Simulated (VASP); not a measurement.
A run of VASP 6.6.1 is set up as follows.

File INCAR:

```
SYSTEM = CsFeS2
  PREC = Accurate
  ENCUT = 520
  EDIFF = 1E-6
  ISMEAR = -1
  SIGMA = 0.1
  LREAL = .FALSE.
  LASPH = .TRUE.
  NELM = 150
  ALGO = Normal
  ISIF = 2
  LWAVE = .FALSE.
  LCHARG = .FALSE.
  LMAXMIX = 4
  LDAU = .TRUE.
  LDAUTYPE = 2
  LDAUL = -1 -1 2
  LDAUU = 0 0 3
  LDAUJ = 0 0 0
  LDAUPRINT = 1
  GGA = PE
  NBANDS = 39
  ISYM = 0
```

KPOINTS

```
Automatic mesh
0
G
  4 4 4
  0 0 0
```

The input POSCAR:

```
CsFeS2
1.0
    0.0000000000      0.0000000000      5.4384250000
    7.1542380000      0.0000000000      0.0000000000
    3.5771190000      5.9802610000     -2.7192120000
S Cs Fe
4 2 2
Direct
    0.0000000000      0.2440000000      0.0000000000
    0.0000000000      0.7560000000      0.0000000000
    0.6510000000      0.8490000000      0.3020000000
    0.3490000000      0.1510000000      0.6980000000
    0.3290000000      0.6710000000      0.6580000000
    0.6710000000      0.3290000000      0.3420000000
    0.2420000000      0.0000000000      0.0000000000
    0.7580000000      0.0000000000      0.0000000000
```

Potentials or basis: VASP PAW PBE potentials, release 64 (S, Cs_sv, Fe).

Launch:

```console
$ cat potpaw_PBE.64/S/POTCAR potpaw_PBE.64/Cs_sv/POTCAR potpaw_PBE.64/Fe/POTCAR > POTCAR
$ mpirun -np 1 vasp_std > vasp.out
```

(1) What does it give for the largest force?

(2) Predict the band gap on the k mesh.

Answers

(1) 1.886 eV/Å.

(2) none (metal or under the smearing width).

Caveat: the run has no spin polarisation; U without spin polarisation on a metal has little footing; forces of over 1 eV/Å show positions far from the minimum, so gaps and moduli don't describe the material at rest.

The PBE+U single point behind this (8 atoms in its input) took 15 min (wall time) on one MPI rank of AMD EPYC 7R13 (Zen 3). The host was shared with other jobs, which can slow a run.
